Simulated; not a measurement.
## GaSb: convergence with k mesh

Input of the first run (k mesh 3 × 3 × 2); the others differ in this setting and in those tied to it:

File input.yaml:

```yaml
crystal:
  lattice:
    - [-2.753434, 2.753434, 1.590707]
    - [2.753434, -2.753434, 1.590707]
    - [2.753434, 2.753434, -1.590707]
  atoms:
    - { symbol: Sb, position: [-0.00295, -0.003432, 0.004475] }
    - { symbol: Ga, position: [0.752286, 0.246414, 0.489785] }
hamiltonian:
  xc: pbe
  pseudopotentials: { kind: paw }
kpoints:
  mp_grid: { grid: [3, 3, 2] }
scf:
  occupations: { method: methfessel_paxton, width: 0.05 }
output:
  forces: true
  stress: true
  eigenvalues: true
```

Potentials or basis: built-in PAW.

Launch:

```bash
$ dft run input.yaml --threads 2 --pin off --max-ram 5632MiB --backend cpu --events-out ev --progress --plain --runs-dir out
```

The cell isn't the ideal one: atoms moved at random, drawn with an rms of 0.05 Å.

The cell comes from a database or a generator and needn't be the stable form of this composition.

Hardware: 2 threads of Intel(R) Xeon(R) Platinum 8259CL CPU @ 2.50GHz (Skylake/Cascade Lake), with other jobs on the host.

Task: The values tried are 3 × 3 × 2, 4 × 4 × 3, 5 × 5 × 3, 6 × 6 × 4, 7 × 7 × 5, 9 × 9 × 6, 11 × 11 × 8, 13 × 13 × 9, 16 × 16 × 11, loosest first. From which on does the largest force stay within 0.005 eV/Å of the tightest run that finished?

Result: From 13 × 13 × 9 on.

| k mesh | energy less the tightest run, at zero smearing (meV/atom) | pressure (GPa) | largest force (eV/Å) | SCF cycles | CPU time (s) | peak memory (GiB) |
| --- | --- | --- | --- | --- | --- | --- |
| 3 × 3 × 2 | -13.56 | -0.29 | 0.184 | 7 | 1.6 | 0.37 |
| 4 × 4 × 3 | 23.83 | -0.48 | 0.198 | 7 | 2.7 | 0.39 |
| 5 × 5 × 3 | 73.52 | 0.28 | 0.191 | 6 | 3.4 | 0.41 |
| 6 × 6 × 4 | 4.51 | 0.41 | 0.248 | 6 | 5.9 | 0.44 |
| 7 × 7 × 5 | -18.11 | 0.26 | 0.200 | 7 | 10 | 0.48 |
| 9 × 9 × 6 | -2.44 | 0.13 | 0.195 | 7 | 20 | 0.54 |
| 11 × 11 × 8 | 1.47 | 0.29 | 0.208 | 7 | 37 | 0.76 |
| 13 × 13 × 9 | -0.79 | 0.28 | 0.205 | 7 | 61 | 0.96 |
| 16 × 16 × 11 | 0.00 | 0.24 | 0.202 | 7 | 110 | 1.5 |

Against the tightest run, the energy stays within 1 meV/atom from 13 × 13 × 9 on; the pressure stays within 0.1 GPa from 11 × 11 × 8 on. Meshes of other sizes hit other points, so gaps and Fermi surfaces needn't settle smoothly. The tightest run that finished is the yardstick and may itself not be fully converged.

Spin-orbit coupling is left out, which matters for the levels of Sb.
